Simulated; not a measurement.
Runs of the program on Cu3Sn. It takes space group Fm-3m (No. 225, cubic). Conventional cell: a = 6.166 Å, b = 6.166 Å, c = 6.166 Å, α = 90.00°, β = 90.00°, γ = 90.00°. Sn (site symmetry m-3m) has 8 Cu at 2.67 Å as nearest neighbours. Around Cu (site symmetry -43m) lie 4 Sn at 2.67 Å and 4 Cu at 2.67 Å. Cu (site symmetry m-3m) has 8 Cu at 2.67 Å as nearest neighbours. The cell comes from a database or a generator and needn't be the stable form of this composition.

```tsv
task	level	cutoff (eV)	basis error allowed	pressure (GPa)	V0 of scaled cells (Å³/atom)	B0 (GPa)
band structure	LDA	256	0.002 eV/atom	(a)	-	-
equation of state	r2SCAN	-	0.002 eV/atom	-	14.07	(b)
band structure	r2SCAN	256	0.002 eV/atom	-4.5	-	-
band structure	PBEsol	256	0.002 eV/atom	-6.1	-	-
single point	PBEsol	277	0.001 eV/atom	-6.1	-	-
equation of state	PBEsol	-	0.001 eV/atom	-	13.88	129
```

Alike in all rows: potentials or basis all-electron LAPW, scalar-relativistic; no spin polarisation; cell as given; k mesh 8 × 8 × 8; smearing fermi-dirac 0.05 eV.

Fill in the values left out.

(a) -10.2; (b) 125.

Not every run made on this cell is shown here.

Time and hardware: 6 timed runs behind this (inputs of 4 atoms) took 15 to 96 s of wall time each (median 25 s), on 2 threads of various Arm Neoverse and Intel Xeon processors. Among them: PBEsol single point, 15 s; PBEsol equation of state, 96 s. This isn't a like-for-like benchmark. The hosts were shared, so the times are rough. The program was a development build.
